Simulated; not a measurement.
## AlN: the effect of functional

AlN:

```
CELL_PARAMETERS angstrom
3.31212 0.00000 0.00000
-1.65606 2.86838 0.00000
0.00000 0.00000 4.18756
ATOMIC_POSITIONS crystal
Al 0.66667 0.33333 0.25000
Al 0.33333 0.66667 0.75000
N 0.66667 0.33333 0.75000
N 0.33333 0.66667 0.25000
```

Measurements of this composition are mostly on another form, of space group No. 186.

Alike in all runs:

* Program: an electronic-structure code
* Task: band structure
* Potentials or basis: all-electron LAPW, scalar-relativistic
* Basis error allowed: 0.002 eV/atom
* k mesh: 9 × 9 × 7
* Occupations: fermi-dirac, width 0.05 eV
* Spin: no spin polarisation

Question: One run gave: gap on the mesh 3.28 eV; pressure -8.6 GPa. Which functional did it use?
A. PBE
B. PBEsol
C. r2SCAN
D. LDA

Answer: D.

| functional | cutoff | gap on the mesh (eV) | pressure (GPa) |
| --- | --- | --- | --- |
| PBE | 338 eV (chosen from the basis error) | 3.27 | 0.3 |
| LDA | 339 eV (chosen from the basis error) | 3.28 | -8.6 |
| PBEsol | 338 eV (chosen from the basis error) | 3.18 | -3.5 |
| r2SCAN | 338 eV (chosen from the basis error) | 3.85 | -4.9 |

Wall-clock times with 4 atoms in the input: LDA band structure, 6.6 s; PBE band structure, 6.7 s; r2SCAN band structure, 7.8 s. They ran on 2 threads of Intel Xeon Platinum 8488C (Sapphire Rapids). Each time covers all that its run computed. The hosts were shared with other jobs. The program was a development build.
